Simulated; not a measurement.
Crystal: InSe.

```xyz
4
Lattice="2.0000 1.1547 8.4400 -2.0000 1.1547 8.4400 0.0000 -2.3094 8.4400" Properties=species:S:1:pos:R:3 pbc="T T T"
In    0.0000    0.0000   22.4994
In    0.0000    0.0000    0.0000
Se    0.0000    0.0000    4.3525
Se    0.0000    0.0000    9.7102
```

Base run:

| Property | Result |
| --- | --- |
| Program | unnamed code |
| Functional | LDA |
| Potentials or basis | all-electron LAPW, scalar-relativistic |
| Cutoff | 251 eV (chosen from the basis error) |
| Basis error allowed | 0.002 eV/atom |
| k mesh | 8 × 8 × 8 |
| Occupations | fermi-dirac, width 0.05 eV |
| Spin | no spin polarisation |

Its results: band gap on the k mesh 0.22 eV, direct; pressure -1.5 GPa; largest force 0.237 eV/Å.

Question: The run is repeated on the same cell with these changes: functional from LDA to r2SCAN. What comes out?

Answer: Band gap on the k mesh 0.88 eV, direct; pressure 1.1 GPa; largest force 0.237 eV/Å.

r2SCAN gives the wider gap, since meta-GGAs in the generalised Kohn-Sham scheme recover part of the derivative discontinuity.

Caveats: spin-orbit coupling is left out, which moves the levels of the heavy elements.

A k mesh can miss the band edges.

Wall times with 4 atoms in the input: LDA band structure, 82 s; r2SCAN band structure, 1.7 min. They ran on 2 threads of AMD EPYC 7R43 (Zen 3). The times give a sense of scale, and aren't a controlled comparison. The hosts were shared, so the times are rough. The program was a development build.
